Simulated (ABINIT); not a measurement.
Wanted: the native input for an ABINIT 10.8.3 (patched build) run.

```
Task                : single point
Functional          : PBE
Potentials or basis : unnamed-code PAW PBE default generated set, frozen core
Cutoff              : 419 eV
k mesh              : 8 × 8 × 5
Occupations         : fermi-dirac, width 0.05 eV
Spin                : no spin polarisation
Fine-grid cutoff    : 838.111 eV
```

The system is Te2Pd (Merenskyite).

```
CELL_PARAMETERS angstrom
4.03650 0.00000 0.00000
-2.01825 3.49571 0.00000
0.00000 0.00000 5.12620
ATOMIC_POSITIONS crystal
Te 0.66667 0.33333 0.75000
Te 0.33333 0.66667 0.25000
Pd 0.00000 0.00000 0.00000
```

These files were run (other wordings do the same):

run.abi

```
# Pseudopotentials
pp_dirpath "./"
pseudos "Te.GGA_PBE-dft.xml, Pd.GGA_PBE-dft.xml"

# Structure
acell 3*1.0 Angstrom
rprim
     4.0365000000     0.0000000000     0.0000000000
    -2.0182500000     3.4957115424     0.0000000000
     0.0000000000     0.0000000000     5.1262000000
ntypat 2
znucl 52 46
natom 3
typat 1 1 2
xcart
     3.8139397514     2.2019791417     7.2653355450
    -0.0000000004     4.4039582841     2.4217785150
     0.0000000000     0.0000000000     0.0000000000

# Plane-wave basis
ecut 15.4
pawecutdg 30.8
pawxcdev 0

# k points
kptopt 1
ngkpt 8 8 5
nshiftk 1
shiftk 0.0 0.0 0.0

# Exchange and correlation
ixc 11

# Bands and occupations
nband 30
occopt 3
tsmear 0.05 eV

# SCF cycle
nstep 100
tolvrs 1.0e-9

# Output
iomode 3
prtwf 0
prteig 0
prtebands 0
enunit 1
prtden 1
prtvha 1
prtvclmb 1
prtpot 1
```

Potentials or basis: unnamed-code PAW PBE default generated set, frozen core.

Command:

```sh
$ abinit run.abi > log 2>&1
```

It gave:

```
Pressure               : 6.8 GPa
Largest force          : 0.943 eV/Å
Band gap on the k mesh : none (metal or under the smearing width)
```

Caveat: the cell's inner coordinates are idealised or old, which leaves forces on the atoms; the atomic spheres overlap.

It took 120 s on 1 thread of Arm Neoverse V2, with other jobs on the host, peak memory 0.33 GiB.
